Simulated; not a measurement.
# CuTe (Pmmn): a series of runs, part 2 of 2

### 3 Elastic constants, PBEsol

The input, input.yaml:

```yaml
crystal:
  lattice:
    - [3.155, 0.0, 0.0]
    - [0.0, 4.092, 0.0]
    - [0.0, 0.0, 6.956]
  atoms:
    - { symbol: Te, position: [0.5, 0.5, 0.7787] }
    - { symbol: Te, position: [0.0, 0.0, 0.2213] }
    - { symbol: Cu, position: [0.5, 0.0, 0.5473] }
    - { symbol: Cu, position: [0.0, 0.5, 0.4527] }
hamiltonian:
  xc: pbesol
  pseudopotentials: { kind: paw }
kpoints:
  mp_grid: { grid: [8, 6, 4] }
scf:
  occupations: { method: fermi_dirac, width: 0.05 }
output:
  forces: true
  stress: true
elastic:
  mode: relaxed_ion
  stencil: two_point
```

Potentials or basis: built-in PAW.

Started as:

```console
$ dft run input.yaml --threads 2 --pin off --max-ram 5632MiB --backend cpu --events-out ev --progress --plain --runs-dir out
```

The log of the run:

```text
Warning: RAYON_NUM_THREADS=2 ignored (pool sized by the plan → 2); use --threads N
Engine: dft, x86_64-unknown-linux-gnu
Pseudopotentials: kind: paw
Pseudopotential: Te, paw, valence charge 16, recommended cutoff 420 eV (normal), Te.paw
Pseudopotential: Cu, paw, valence charge 19, recommended cutoff 420 eV (normal), Cu.paw
Functional definition: PBEsol
  exchange = pbesol_x
  correlation = pbesol_c
Crystal: 4 atoms, lattice volume = 89.804 Å³
Basis set: ecut = 420 eV, 1773 PW (Γ), exchange–correlation on 48×60×96 points (8 copies of the dense FFT grid, shifted against one another)
Bands: 42, of which v1, the nominal top of the filled ones, is band 35 counted from 1 (34 counted from 0)
Symmetry: 8 space group operations
Space group: Pmmn (ITA 59), of the structure as read, at distance tolerance 4.5e-5 Å
k-points: 60 of 192
Non-local potential: Te, projectors of the file, l = 0: 2, l = 1: 2, l = 2: 2, l = 3: 2
Non-local potential: Cu, projectors of the file, l = 0: 3, l = 1: 2, l = 2: 3, l = 3: 1
PAW form: soft (Blöchl's): semilocal exchange-correlation on the pseudo side does not see the compensation charge
PAW frozen core: Te, regenerated for the run's functional, and the local potential with it (the file was generated under x = pbe(κ = 0.804, μ = 0.2195149727645171), c = pbe(β = 0.06672455060314922))
PAW frozen core: Cu, regenerated for the run's functional, and the local potential with it (the file was generated under x = pbe(κ = 0.804, μ = 0.2195149727645171), c = pbe(β = 0.06672455060314922))
PAW one-centre angular grid: Te, 590 points (default); XC on 64 Gauss nodes
PAW one-centre angular grid: Cu, 590 points (default); XC on 64 Gauss nodes
Initial density: superposition of atomic densities (neutral atoms: chi_scale 0, normalization atom), corrected by the library's trained network
Initial wavefunctions: pseudopotential atomic-orbital guess
Functional: x = pbesol(κ = 0.804, μ = 0.12345679012345678), c = pbesol(β = 0.046)
SCF iter   1: F=—  HF=-26980.797454 eV  |F-HF|=—  |Δ(HF+E_count)|=         —  Δρ=1.16e-2  dr2=7.92e-2  ethr=1.77e-3  ⟨swp⟩=7.0  Hψ=10220  notcnv=0  defer=13
preconditioner: auto → LDOS  [metal: Δε(μ)=0.045 eV  Ē_g=8.410 eV  σ=0.050 eV  W_gap=0.21  n_scr=24 (ndim 8)  ℏωp=22.8 eV  f_vac=0.072  D(μ)=1.62/eV (n_scr^D=10)  β→1.0]
SCF iter   2: F=—  HF=-26980.823827 eV  |F-HF|=—  |Δ(HF+E_count)|=   2.64e-2  Δρ=1.61e-2  dr2=1.30e-1  ethr=1.13e-4  ⟨swp⟩=2.1  Hψ=5404  notcnv=0  defer=120
SCF iter   3: F=—  HF=-26980.787449 eV  |F-HF|=—  |Δ(HF+E_count)|=   3.64e-2  Δρ=5.87e-3  dr2=1.86e-2  ethr=1.13e-4  ⟨swp⟩=2.2  Hψ=4819  notcnv=0  defer=120
SCF iter   4: F=—  HF=-26980.782787 eV  |F-HF|=—  |Δ(HF+E_count)|=   4.66e-3  Δρ=1.64e-3  dr2=1.48e-3  ethr=2.66e-5  ⟨swp⟩=2.0  Hψ=3947  notcnv=0  defer=120
SCF iter   5: F=—  HF=-26980.782474 eV  |F-HF|=—  |Δ(HF+E_count)|=   3.13e-4  Δρ=2.68e-4  dr2=4.43e-5  ethr=2.11e-6  ⟨swp⟩=2.0  Hψ=3150  notcnv=0  defer=120
SCF iter   6: F=—  HF=-26980.782476 eV  |F-HF|=—  |Δ(HF+E_count)|=   1.91e-6  Δρ=4.83e-5  dr2=1.94e-6  ethr=6.32e-8  ⟨swp⟩=2.1  Hψ=3468  notcnv=0  defer=120
SCF iter   7: F=—  HF=-26980.782478 eV  |F-HF|=—  |Δ(HF+E_count)|=   1.99e-6  Δρ=5.38e-6  dr2=5.73e-8  ethr=2.76e-9  ⟨swp⟩=2.0  Hψ=3241  notcnv=0  defer=120
SCF iter   8: F=—  HF=-26980.782478 eV  |F-HF|=—  |Δ(HF+E_count)|=  1.38e-10  Δρ=2.33e-6  dr2=3.53e-9  ethr=8.18e-11  ⟨swp⟩=2.0  Hψ=3339  notcnv=0  defer=120
[... 657 lines left out ...]
  k-point 1: bands = ["-101.3409", "-101.3354", "-58.9205", "-58.9179", "-58.9174", "-58.8750", "-58.8231", "-58.8004", "-26.1980", "-26.1980", "-26.1282", "-26.1272", "-26.1088", "-26.1084", "-26.0395", "-26.0373", "-26.0332", "-26.0327", "-2.1709", "-1.4343", "4.6666", "6.4386", "6.6573", "7.5423", "7.6537", "7.8032", "7.9342", "8.0580", "8.3646", "8.5984", "8.6665", "9.1063", "9.3668", "10.8551", "12.7957", "13.1334", "13.6207", "13.9334", "15.2075", "15.5259", "18.2841", "18.9929"]
  k-point 2: bands = ["-101.3409", "-101.3354", "-58.9205", "-58.9179", "-58.9174", "-58.8750", "-58.8231", "-58.8004", "-26.1980", "-26.1980", "-26.1282", "-26.1272", "-26.1087", "-26.1084", "-26.0394", "-26.0374", "-26.0330", "-26.0328", "-1.9768", "-1.6888", "5.2911", "5.9430", "6.6159", "7.5423", "7.5681", "7.8845", "7.9309", "8.1960", "8.3647", "8.6008", "8.7547", "8.9048", "9.1063", "10.5456", "12.9678", "13.3862", "13.6978", "13.9426", "15.6270", "15.8606", "18.2965", "18.4516"]
  k-point 59: bands = ["-101.3380", "-101.3380", "-58.9189", "-58.9189", "-58.9002", "-58.9002", "-58.8114", "-58.8114", "-26.1478", "-26.1478", "-26.1284", "-26.1284", "-26.1257", "-26.1257", "-26.0374", "-26.0374", "-26.0286", "-26.0286", "0.5929", "0.5929", "5.2091", "5.2091", "6.9242", "6.9242", "7.4687", "7.4687", "7.7794", "7.7794", "8.0353", "8.0353", "8.7579", "8.7579", "8.9672", "8.9672", "9.4940", "9.4940", "14.5150", "14.5150", "14.6675", "14.6675", "16.4217", "16.4217"]
--- Elastic constants: 6 strain directions × 2 members + reference (group order 8) ---
  dense FFT box of the reference and of every strained cell: 24×30×48
  strains applied: 11, 22, 33, 23, 13, 12; error gains: componentwise 1.00 (the most a stress slope's error grows in a printed constant), spectral 1.00 (1 for all six strains in a standard setting)
  reference relaxed by the batch: 5 steps; max|allowed force component| 2.85e-1 eV/Å at the deck's positions, 1.90e-5 at the last accepted step, 1.90e-5 by the solve of record
  largest displacement 3.9e-2 Å; the constants are those of the deck's cell at these positions:
  atoms:
    - { symbol: Te, position: [0.49999999999999994, 0.49999999999999994, 0.7731246177459936] }
    - { symbol: Te, position: [3.06172466623497e-34, 0.0, 0.22687538225400633] }
    - { symbol: Cu, position: [0.49999999999999994, 0.0, 0.5420992689374828] }
    - { symbol: Cu, position: [-2.584817307391678e-34, 0.49999999999999994, 0.45790073106251716] }
  C = ∂σ_k/∂η_j (tension-positive GPa; Voigt order 11 22 33 23 13 12):
        94.597      6.761      1.869     -0.000     -0.000     -0.000
         5.779     91.819     16.311      0.000     -0.000     -0.000
         3.292     18.616     21.513     -0.000      0.000     -0.000
        -0.000     -0.000      0.000     17.109     -0.000     -0.000
        -0.000      0.000      0.000     -0.000      8.897     -0.000
         0.000      0.000      0.000      0.000      0.000     18.619
  reference stress σ⁰ (GPa):      1.552      2.517      0.209      0.000      0.000     -0.000
  C* (energy form; C + prestress term) asymmetry max|C*_kj − C*_jk| = 8.010e-2 GPa — a small one proves nothing (zero by symmetry where the batch's group is 432, −43m or m−3m); a large one is finite-difference/SCF noise where every solve meets its electron count
  moduli (Voigt/Reuss/Hill, GPa): K = 28.95/18.19/23.57   G = 21.03/14.49/17.76   E = 42.59   ν = 0.199
  mechanically stable: yes (min eigenvalue of sym C = 8.90 GPa)
  strain η (Voigt 11):  stress-route row diagonal C_11 = 94.60 GPa, energy-path curvature d²(F+E_count+ΔE)/dδ²/Ω₀ = 94.75 GPa
         δ    σ_11 (GPa)             F (eV)   n_scf  n_hpsi   n_pw
    -2.000e-3       1.3600      -26980.8002475       7   38168   1776   relax 3 steps, max|allowed force component| 3.43e-7 eV/Å
     2.000e-3       1.7384      -26980.7967701       8   40653   1780   relax 3 steps, max|allowed force component| 1.13e-6 eV/Å
  strain η (Voigt 22):  stress-route row diagonal C_22 = 91.82 GPa, energy-path curvature d²(F+E_count+ΔE)/dδ²/Ω₀ = 91.70 GPa
         δ    σ_22 (GPa)             F (eV)   n_scf  n_hpsi   n_pw
    -2.000e-3       2.3324      -26980.8013268       6   37125   1776   relax 3 steps, max|allowed force component| 3.64e-7 eV/Å
     2.000e-3       2.6997      -26980.7956940       7   37238   1780   relax 3 steps, max|allowed force component| 9.51e-7 eV/Å
  strain η (Voigt 33):  stress-route row diagonal C_33 = 21.51 GPa, energy-path curvature d²(F+E_count+ΔE)/dδ²/Ω₀ = 21.65 GPa
         δ    σ_33 (GPa)             F (eV)   n_scf  n_hpsi   n_pw
    -2.000e-3       0.1653      -26980.7988242       7   37799   1776   relax 3 steps, max|allowed force component| 1.08e-6 eV/Å
     2.000e-3       0.2514      -26980.7983593       6   36210   1780   relax 3 steps, max|allowed force component| 1.43e-6 eV/Å
  strain η (Voigt 23):  stress-route row diagonal C_44 = 17.11 GPa, energy-path curvature d²(F+E_count+ΔE)/dδ²/Ω₀ = 16.41 GPa
         δ    σ_23 (GPa)             F (eV)   n_scf  n_hpsi   n_pw
    -2.000e-3      -0.0342      -26980.7985972       9   54131   1776   relax 4 steps, max|allowed force component| 3.84e-6 eV/Å
     2.000e-3       0.0342      -26980.7985972       7   43529   1776   relax 4 steps, max|allowed force component| 2.03e-5 eV/Å
  strain η (Voigt 13):  stress-route row diagonal C_55 = 8.90 GPa, energy-path curvature d²(F+E_count+ΔE)/dδ²/Ω₀ = 8.59 GPa
         δ    σ_13 (GPa)             F (eV)   n_scf  n_hpsi   n_pw
    -2.000e-3      -0.0178      -26980.7986034       8   47321   1776   relax 4 steps, max|allowed force component| 4.02e-5 eV/Å
     2.000e-3       0.0178      -26980.7986034       7   45422   1776   relax 3 steps, max|allowed force component| 2.51e-5 eV/Å
  strain η (Voigt 12):  stress-route row diagonal C_66 = 18.62 GPa, energy-path curvature d²(F+E_count+ΔE)/dδ²/Ω₀ = 17.71 GPa
         δ    σ_12 (GPa)             F (eV)   n_scf  n_hpsi   n_pw
    -2.000e-3      -0.0372      -26980.7985932       7   47076   1776   relax 1 steps, max|allowed force component| 2.10e-5 eV/Å
     2.000e-3       0.0372      -26980.7985932       7   47084   1776   relax 1 steps, max|allowed force component| 2.10e-5 eV/Å
```

Run time: 12 min. Hardware: 2 threads of Intel Xeon at 2.50GHz (Skylake/Cascade Lake), shared host; peak memory 0.63 GiB.

What came out:

- Free energy: -26980.7986 eV
- Pressure: -1.4 GPa
- Band gap on the k mesh: none (metal or under the smearing width)
- Voigt bulk modulus: 29 GPa

Levels at points of the mesh, in eV from the Fermi level:
| k point | band 32 | band 33 | band 34 | band 35 | band 36 | band 37 | band 38 | band 39 |
| --- | --- | --- | --- | --- | --- | --- | --- | --- |
| (0.00, 0.00, 0.00) | -1.76 | -0.90 | 0.31 | 1.67 | 1.81 | 2.47 | 3.25 | 3.78 |
| (0.00, 0.00, -0.50) | -1.96 | -1.76 | -0.32 | 2.10 | 2.52 | 2.83 | 3.07 | 4.76 |
| (0.00, -0.50, 0.00) | -2.32 | -2.12 | -2.12 | 2.95 | 2.95 | 4.36 | 4.36 | 6.24 |
| (0.00, -0.50, -0.50) | -2.32 | -1.64 | -1.64 | 1.81 | 1.81 | 2.96 | 2.96 | 8.32 |
| (-0.50, 0.00, 0.00) | -2.28 | -1.26 | -1.26 | 0.54 | 0.54 | 3.42 | 3.42 | 5.13 |
| (-0.50, 0.00, -0.50) | -2.19 | -0.58 | -0.58 | 0.56 | 0.56 | 1.72 | 1.72 | 5.35 |
| (-0.50, -0.50, 0.00) | -2.03 | -1.63 | -1.63 | -1.62 | -1.62 | 2.37 | 2.37 | 2.56 |
| (-0.50, -0.50, -0.50) | -2.11 | -1.90 | -1.90 | -1.37 | -1.37 | 3.65 | 3.65 | 3.80 |

Elastic tensor in Voigt notation (GPa, in the Cartesian axes of the cell as first typed):
```
95  7  2  0  0  0
 6 92 16  0  0  0
 3 19 22  0  0  0
 0  0  0 17  0  0
 0  0  0  0  9  0
 0  0  0  0  0 19
```

Caveat: elastic constants of metals need much finer meshes, so these are rough; this functional lacks dispersion, which binds the layers, so the pressure and a relaxed spacing across them are unreliable; the PAW data sets come from PBE, with cores solved anew for the run's functional, which leaves a small shift of forces and pressure. The run has no spin-orbit coupling, so splittings on Te are missing.
